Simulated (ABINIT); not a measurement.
# TaS2 (P6_3/mmc) in ABINIT: settings compared

One crystal, TaS2, is run at these levels: PBE, PBEsol, LDA; tasks: single point.

Everything below comes from runs of ABINIT 10.8.3 (patched build). Logs are shortened: lines on timing, memory, paths and dates and some standing lists are left out, and cuts for length are marked. The log counts tension as positive stress, the text compression.

## Step 1: The structure

It takes space group P6_3/mmc (No. 194, hexagonal). Conventional cell: a = 3.339 Å, b = 3.339 Å, c = 12.551 Å, α = 90.00°, β = 90.00°, γ = 120.00°. Around Ta (site symmetry -6m2) lie 6 S at 2.47 Å. S (site symmetry 3m) has 3 Ta at 2.47 Å as nearest neighbours.

The cell is a database's computed one.

## Step 2: Single point, PBE

Input file run.abi:

```
# Pseudopotentials
pp_dirpath "./"
pseudos "Ta.GGA_PBE-JTH.xml, S.GGA_PBE-JTH.xml"

# Structure
acell 3*1.0 Angstrom
rprim
     3.3385202152     0.0000000000     0.0000000000
    -1.6692601076     2.8912433174     0.0000000000
     0.0000000000     0.0000000000    12.5510734900
ntypat 2
znucl 73 16
natom 6
typat 1 1 2 2 2 2
xred
     0.0000000000     0.0000000000     0.7500000000
     0.0000000000     0.0000000000     0.2500000000
     0.3333333333     0.6666666667     0.3734672200
     0.6666666667     0.3333333333     0.8734672200
     0.6666666667     0.3333333333     0.6265327800
     0.3333333333     0.6666666667     0.1265327800

# Plane-wave basis
ecut 20.0
pawecutdg 40.0

# k points
kptopt 1
ngkpt 7 7 2
nshiftk 1
shiftk 0.0 0.0 0.0

# Exchange and correlation
ixc 11

# Bands and occupations
nband 30
occopt 3
tsmear 0.00183747

# SCF cycle
nstep 100
tolvrs 1.0e-9

# Output
iomode 3
prtwf 0
prtden 0
prteig 0
prtebands 0
prtvol 2
```

Potentials or basis: JTH PAW PBE v2.0.

Run with:

```
abinit run.abi > log 2>&1
```

run.abo:

```text
.Version 10.8.3 of ABINIT
 Symmetries : space group P6_3/m m c (#194); Bravais hP (primitive hexag.)
================================================================================
 Values of the parameters that define the memory need of the present run
     intxc =       0    ionmov =       0      iscf =      17    lmnmax =      18
     lnmax =       6     mgfft =      96  mpssoang =       3    mqgrid =    6753
     natom =       6  nloc_mem =       2    nspden =       1   nspinor =       1
    nsppol =       1      nsym =      24    n1xccc =       1    ntypat =       2
    occopt =       3   xclevel =       2
       mpw =        3514          nfft =       69984          nkpt =          16
 PAW method is used; the additional fine FFT grid is defined by:
   mgfftf=       144    nfftf =    186624
================================================================================
================================================================================

--------------------------------------------------------------------------------
------------- Echo of variables that govern the present computation ------------
--------------------------------------------------------------------------------
 -outvars: echo values of preprocessed input variables --------
            acell      1.8897261259E+00  1.8897261259E+00  1.8897261259E+00 Bohr
              amu      1.80947900E+02  3.20660000E+01
             ecut      2.00000000E+01 Hartree
              ixc          11
         kptrlatt        7    0    0      0    7    0      0    0    2
          kptrlen      4.41622221E+01
            natom           6
            nband          30
            ngfft          27      27      96
          ngfftdg          36      36     144
             nkpt          16
            nstep         100
             nsym          24
           ntypat           2
           occopt           3
        pawecutdg      4.00000000E+01 Hartree
         pawxcdev           0
           prtden           0
        prtebands           0
           prteig           0
           prtvol           2
            prtwf           0
            rprim      3.3385202152E+00  0.0000000000E+00  0.0000000000E+00
                      -1.6692601076E+00  2.8912433174E+00  0.0000000000E+00
                       0.0000000000E+00  0.0000000000E+00  1.2551073490E+01
          spgroup         194
           tolvrs      1.00000000E-09
           tsmear      1.83747000E-03 Hartree
            typat      1  1  2  2  2  2
           useylm           1
           xangst      0.0000000000E+00  0.0000000000E+00  9.4133051175E+00
                       0.0000000000E+00  0.0000000000E+00  3.1377683725E+00
                       1.4456968143E-16  1.9274955449E+00  4.6874145243E+00
[... 434 lines left out ...]
  -0.01173   -0.01173    0.00271    0.00271    0.02186    0.02186    0.06495    0.06495
   0.14031    0.14031    0.22446    0.22446    0.27410    0.27411
      occupation numbers for kpt#  16
   2.00000    2.00000    2.00000    2.00000    2.00000    2.00000    2.00000    2.00000
   2.00000    2.00000    2.00000    2.00000    2.00000    2.00000    2.00000    2.00000
   2.00000    2.00000    2.00000    2.00000    2.00000    2.00000    2.00000    2.00000
   0.00069    0.00069    0.00000    0.00000    0.00000    0.00000
 Total charge density [el/Bohr^3]
)     Maximum=    1.0942E+00  at reduced coord.    0.0000    0.0000    0.7500
)Next maximum=    1.0942E+00  at reduced coord.    0.0000    0.0000    0.2500
)     Minimum=   -2.2811E-01  at reduced coord.    0.3333    0.6667    0.1250
)Next minimum=   -2.2811E-01  at reduced coord.    0.3333    0.6667    0.3750
   Integrated=    5.0000E+01

--- !EnergyTerms
iteration_state     : {dtset: 1, }
comment             : Components of total free energy in Hartree
kinetic             :  2.97355161934163E+01
hartree             :  4.57631918364472E+01
xc                  : -3.11258292187018E+01
Ewald energy        : -1.04768850839993E+02
psp_core            :  1.01985742358118E+01
local_psp           : -8.52768042558109E+01
PAW spherical_terms : -2.39943709796054E+01
internal            : -1.59468573028435E+02
'-kT*entropy'       : -1.23483363636586E-03
total_energy        : -1.59469807862072E+02
total_energy_eV     : -4.33939453630721E+03
...

--- !EnergyTermsDC
iteration_state     : {dtset: 1, }
comment             : '"Double-counting" decomposition of free energy'
band_energy         : -2.54466247967646E+01
Ewald energy        : -1.04768850839993E+02
psp_core            :  1.01985742358118E+01
xc_dc               : -5.36603620405726E+01
PAW spherical_terms :  1.42086904922405E+01
internal            : -1.59468572949277E+02
'-kT*entropy'       : -1.23483363636586E-03
total_energy_dc     : -1.59469807782914E+02
total_energy_dc_eV  : -4.33939453415322E+03
...

--- !EnergyTermsWithPAWCore
iteration_state     : {dtset: 1, }
comment             : 'Components of total free energy, including PAW core contributions'
Total energy        : -3.28068514279757E+04
Total energy DC     : -3.28068514278965E+04
Total energy (eV)   : -8.92719905721160E+05
Total energy DC (eV): -8.92719905719006E+05
...

 Cartesian components of stress tensor (hartree/bohr^3)
  sigma(1 1)= -2.10611859E-05  sigma(3 2)=  0.00000000E+00
  sigma(2 2)= -2.10611858E-05  sigma(3 1)=  0.00000000E+00
  sigma(3 3)= -8.94526933E-05  sigma(2 1)=  0.00000000E+00

-Cartesian components of stress tensor (GPa)         [Pressure=  1.2904E+00 GPa]
- sigma(1 1)= -6.19641483E-01  sigma(3 2)=  0.00000000E+00
- sigma(2 2)= -6.19641480E-01  sigma(3 1)=  0.00000000E+00
- sigma(3 3)= -2.63178910E+00  sigma(2 1)=  0.00000000E+00

== END DATASET(S) ==============================================================
================================================================================

 -outvars: echo values of variables after computation  --------
            acell      1.8897261259E+00  1.8897261259E+00  1.8897261259E+00 Bohr
           etotal     -1.5946980778E+02
            fcart      1.7783408970E-30  7.4950968477E-29  4.4346508280E-32
                       1.7783408970E-30 -2.3614688698E-29 -0.0000000000E+00
                       1.7783408970E-30 -4.8256102992E-29  4.0872374039E-03
                       1.7783408970E-30  1.3347432743E-29  4.0872374039E-03
                       1.7783408970E-30 -4.8256102992E-29 -4.0872374039E-03
                      -8.8917044849E-30  3.1828493463E-29 -4.0872374039E-03
            rprim      3.3385202152E+00  0.0000000000E+00  0.0000000000E+00
                      -1.6692601076E+00  2.8912433174E+00  0.0000000000E+00
                       0.0000000000E+00  0.0000000000E+00  1.2551073490E+01
           strten     -2.1061185931E-05 -2.1061185835E-05 -8.9452693321E-05
                       0.0000000000E+00  0.0000000000E+00  0.0000000000E+00
           xangst      0.0000000000E+00  0.0000000000E+00  9.4133051175E+00
                       0.0000000000E+00  0.0000000000E+00  3.1377683725E+00
                       1.4456968143E-16  1.9274955449E+00  4.6874145243E+00
                       1.6692601076E+00  9.6374777247E-01  1.0962951269E+01
                       1.6692601076E+00  9.6374777247E-01  7.8636589657E+00
                       1.4456968143E-16  1.9274955449E+00  1.5881222207E+00
             xred      0.0000000000E+00  0.0000000000E+00  7.5000000000E-01
                       0.0000000000E+00  0.0000000000E+00  2.5000000000E-01
                       3.3333333333E-01  6.6666666667E-01  3.7346722000E-01
                       6.6666666667E-01  3.3333333333E-01  8.7346722000E-01
                       6.6666666667E-01  3.3333333333E-01  6.2653278000E-01
                       3.3333333333E-01  6.6666666667E-01  1.2653278000E-01
 Calculation completed.
```

Run time: 82 s. Hardware: 1 thread of Arm Neoverse V2, shared host; peak memory 0.18 GiB.

Results:

```yaml
Free_energy: -4339.3945 eV
Pressure: 1.3 GPa
Largest_force: 0.210 eV/Å
Band_gap_on_the_k_mesh: none (metal or under the smearing width)
Valence_electrons_inside_the_program's_atomic_spheres: Ta 10.55; S 3.61
```

Forces on the atoms (eV/Å):
```
Ta   0.000  0.000  0.000
Ta   0.000  0.000  0.000
S    0.000  0.000  0.210
S    0.000  0.000  0.210
S    0.000  0.000 -0.210
S    0.000  0.000 -0.210
```

Caveat: this functional lacks dispersion, which binds the layers, so the pressure and a relaxed spacing across them are unreliable. The run has no spin-orbit coupling, so splittings on Ta are missing.

## Step 3: Single point, PBEsol

Edit run.abi of step 2 so:

```diff
@@ -5,7 +5,7 @@
 # Structure
-acell 3*1.0 Angstrom
+acell 3*1.0
 rprim
-     3.3385202152     0.0000000000     0.0000000000
-    -1.6692601076     2.8912433174     0.0000000000
-     0.0000000000     0.0000000000    12.5510734900
+     6.3088888683     0.0000000000     0.0000000000
+    -3.1544444341     5.4636580295     0.0000000000
+     0.0000000000     0.0000000000    23.7180914662
 ntypat 2
@@ -23,3 +23,3 @@
 # Plane-wave basis
-ecut 20.0
+ecut 544.227725 eV
 pawecutdg 40.0
@@ -33,3 +33,3 @@
 # Exchange and correlation
-ixc 11
+ixc -116133
 
@@ -38,3 +38,3 @@
 occopt 3
-tsmear 0.00183747
+tsmear 0.05 eV
 
@@ -50,2 +50,3 @@
 prtebands 0
+enunit 2
 prtvol 2
```

Potentials or basis: JTH PAW PBE v2.0.

Run with:

```
abinit run.abi > log 2>&1
```

run.abo:

```text
.Version 10.8.3 of ABINIT
 Symmetries : space group P6_3/m m c (#194); Bravais hP (primitive hexag.)
================================================================================
 Values of the parameters that define the memory need of the present run
     intxc =       0    ionmov =       0      iscf =      17    lmnmax =      18
     lnmax =       6     mgfft =      96  mpssoang =       3    mqgrid =    6753
     natom =       6  nloc_mem =       2    nspden =       1   nspinor =       1
    nsppol =       1      nsym =      24    n1xccc =       1    ntypat =       2
    occopt =       3   xclevel =       2
       mpw =        3514          nfft =       69984          nkpt =          16
 PAW method is used; the additional fine FFT grid is defined by:
   mgfftf=       144    nfftf =    186624
================================================================================
================================================================================

--------------------------------------------------------------------------------
------------- Echo of variables that govern the present computation ------------
--------------------------------------------------------------------------------
 -outvars: echo values of preprocessed input variables --------
            acell      1.0000000000E+00  1.0000000000E+00  1.0000000000E+00 Bohr
              amu      1.80947900E+02  3.20660000E+01
             ecut      2.00000000E+01 Hartree
           enunit           2
              ixc     -116133
         kptrlatt        7    0    0      0    7    0      0    0    2
          kptrlen      4.41622221E+01
            natom           6
            nband          30
            ngfft          27      27      96
          ngfftdg          36      36     144
             nkpt          16
            nstep         100
             nsym          24
           ntypat           2
           occopt           3
        pawecutdg      4.00000000E+01 Hartree
         pawxcdev           0
           prtden           0
        prtebands           0
           prteig           0
           prtvol           2
            prtwf           0
            rprim      6.3088888683E+00  0.0000000000E+00  0.0000000000E+00
                      -3.1544444341E+00  5.4636580295E+00  0.0000000000E+00
                       0.0000000000E+00  0.0000000000E+00  2.3718091466E+01
[... 537 lines left out ...]
xc                  : -3.08302099195174E+01
Ewald energy        : -1.04768850910917E+02
psp_core            :  1.01985742565495E+01
local_psp           : -8.52353729498973E+01
PAW spherical_terms : -2.43017085680153E+01
internal            : -1.59519390316525E+02
'-kT*entropy'       : -1.22920221093469E-03
total_energy        : -1.59520619518736E+02
total_energy_eV     : -4.34077719192250E+03
...

--- !EnergyTermsDC
iteration_state     : {dtset: 1, }
comment             : '"Double-counting" decomposition of free energy'
band_energy         : -2.55933118000110E+01
Ewald energy        : -1.04768850910917E+02
psp_core            :  1.01985742565495E+01
xc_dc               : -5.33590622916616E+01
PAW spherical_terms :  1.40032749333437E+01
internal            : -1.59519375812697E+02
'-kT*entropy'       : -1.22920221093469E-03
total_energy_dc     : -1.59520605014908E+02
total_energy_dc_eV  : -4.34077679725322E+03
...

--- !EnergyTermsWithPAWCore
iteration_state     : {dtset: 1, }
comment             : 'Components of total free energy, including PAW core contributions'
Total energy        : -3.27951749672699E+04
Total energy DC     : -3.27951749527660E+04
Total energy (eV)   : -8.92402173038908E+05
Total energy DC (eV): -8.92402172644238E+05
...

 Cartesian components of stress tensor (hartree/bohr^3)
  sigma(1 1)=  1.23701815E-04  sigma(3 2)=  0.00000000E+00
  sigma(2 2)=  1.23701816E-04  sigma(3 1)=  0.00000000E+00
  sigma(3 3)=  3.50211551E-05  sigma(2 1)= -1.15292779E-13

-Cartesian components of stress tensor (GPa)         [Pressure= -2.7697E+00 GPa]
- sigma(1 1)=  3.63943306E+00  sigma(3 2)=  0.00000000E+00
- sigma(2 2)=  3.63943308E+00  sigma(3 1)=  0.00000000E+00
- sigma(3 3)=  1.03035795E+00  sigma(2 1)= -3.39203067E-09

== END DATASET(S) ==============================================================
================================================================================

 -outvars: echo values of variables after computation  --------
            acell      1.0000000000E+00  1.0000000000E+00  1.0000000000E+00 Bohr
           etotal     -1.5952060501E+02
            fcart     -5.1216217867E-28 -1.1499326678E-28 -1.8070036208E-20
                       6.8288290490E-28  1.8070370494E-28 -1.8070036208E-20
                       4.2680181556E-29  2.0534511926E-28 -6.3843128999E-04
                       4.2680181556E-29  8.2138047699E-30 -6.3843128999E-04
                      -0.0000000000E+00  2.7926936219E-28  6.3843128999E-04
                      -2.5608108934E-28 -5.5853872438E-28  6.3843128999E-04
            rprim      6.3088888683E+00  0.0000000000E+00  0.0000000000E+00
                      -3.1544444341E+00  5.4636580295E+00  0.0000000000E+00
                       0.0000000000E+00  0.0000000000E+00  2.3718091466E+01
           strten      1.2370181546E-04  1.2370181593E-04  3.5021155051E-05
                       0.0000000000E+00  0.0000000000E+00 -1.1529277900E-13
           xangst      0.0000000000E+00  0.0000000000E+00  9.4133051111E+00
                       0.0000000000E+00  0.0000000000E+00  3.1377683704E+00
                       1.7639201056E-11  1.9274955436E+00  4.6874145212E+00
                       1.6692601065E+00  9.6374777181E-01  1.0962951262E+01
                       1.6692601065E+00  9.6374777181E-01  7.8636589604E+00
                       1.7639201056E-11  1.9274955436E+00  1.5881222196E+00
             xred      0.0000000000E+00  0.0000000000E+00  7.5000000000E-01
                       0.0000000000E+00  0.0000000000E+00  2.5000000000E-01
                       3.3333333333E-01  6.6666666667E-01  3.7346722000E-01
                       6.6666666667E-01  3.3333333333E-01  8.7346722000E-01
                       6.6666666667E-01  3.3333333333E-01  6.2653278000E-01
                       3.3333333333E-01  6.6666666667E-01  1.2653278000E-01
 Calculation completed.
```

It took 84 s on 1 thread of Arm Neoverse V2, shared host; peak memory 0.19 GiB.

Results:

```
Free energy                                           : -4340.7768 eV
Pressure                                              : -2.8 GPa
Largest force                                         : 0.033 eV/Å
Band gap on the k mesh                                : none (metal or under the smearing width)
Valence electrons inside the program's atomic spheres : Ta 10.56; S 3.59
```

Forces on the atoms (eV/Å):
```
Ta   0.000  0.000  0.000
Ta   0.000  0.000  0.000
S    0.000  0.000 -0.033
S    0.000  0.000 -0.033
S    0.000  0.000  0.033
S    0.000  0.000  0.033
```

Stress tensor (GPa, compression positive):
```
-3.64  0.00  0.00
 0.00 -3.64  0.00
 0.00  0.00 -1.03
```

Caveat: the PAW data sets were made with another functional, which shifts forces and pressure a little; this functional lacks dispersion, which binds the layers, so the pressure and a relaxed spacing across them are unreliable. The run has no spin-orbit coupling, so splittings on Ta are missing.

## Step 4: Single point, LDA

Input file run.abi:

```
# Pseudopotentials
pp_dirpath "./"
pseudos "Ta.LDA_PW-JTH.xml, S.LDA_PW-JTH.xml"

# Structure
acell 6.3088888683 6.3088888682 23.7180914662
rprim
     1.0000000000     0.0000000000     0.0000000000
    -0.5000000000     0.8660254038     0.0000000000
     0.0000000000     0.0000000000     1.0000000000
ntypat 2
znucl 73 16
natom 6
typat 1 1 2 2 2 2
xred
     0.0000000000     0.0000000000     0.7500000000
     0.0000000000     0.0000000000     0.2500000000
     0.3333333333     0.6666666667     0.3734672200
     0.6666666667     0.3333333333     0.8734672200
     0.6666666667     0.3333333333     0.6265327800
     0.3333333333     0.6666666667     0.1265327800

# Plane-wave basis
ecut 20.0
pawecutdg 40.0

# k points
kptopt 1
ngkpt 5 5 2
nshiftk 1
shiftk 0.0 0.0 0.0

# Exchange and correlation
ixc 7

# Bands and occupations
nband 30
occopt 3
tsmear 0.05 eV

# SCF cycle
nstep 100
tolvrs 1.0e-9

# Output
iomode 3
prtwf 0
prtden 0
prteig 0
prtebands 0
```

Potentials or basis: JTH PAW LDA v2.0.

Run with:

```
abinit run.abi > log 2>&1
```

Run time: 43 s. Hardware: 1 thread of Arm Neoverse V2, shared host; peak memory 0.14 GiB.

The run converged. Its results:

| Property | Result |
| --- | --- |
| Free energy | -4359.5142 eV |
| Pressure | -5.9 GPa |
| Largest force | 0.336 eV/Å |
| Band gap on the k mesh | none (metal or under the smearing width) |
| Valence electrons inside the program's atomic spheres | Ta 10.58; S 3.60 |

Forces in eV/Å, atoms in the order of the input:
```
Ta   0.000  0.000  0.000
Ta   0.000  0.000  0.000
S    0.000  0.000 -0.336
S    0.000  0.000 -0.336
S    0.000  0.000  0.336
S    0.000  0.000  0.336
```

Stress tensor (GPa, compression positive):
```
-6.33  0.00  0.00
 0.00 -6.33  0.00
 0.00  0.00 -4.90
```

Levels at points of the mesh, in eV from the Fermi level:
```csv
k point,band 22,band 23,band 24,band 25,band 26,band 27
"(0.00, 0.00, 0.00)",-1.44,-1.44,-0.51,0.53,1.46,3.04
"(0.00, 0.00, 0.50)",-1.45,-1.45,-1.45,1.17,1.17,3.08
```

Caveat: the k mesh is coarse (spacing up to 0.43 Å⁻¹), so the values aren't converged. The run has no spin-orbit coupling, so splittings on Ta are missing.

[end of part 1 of 2]
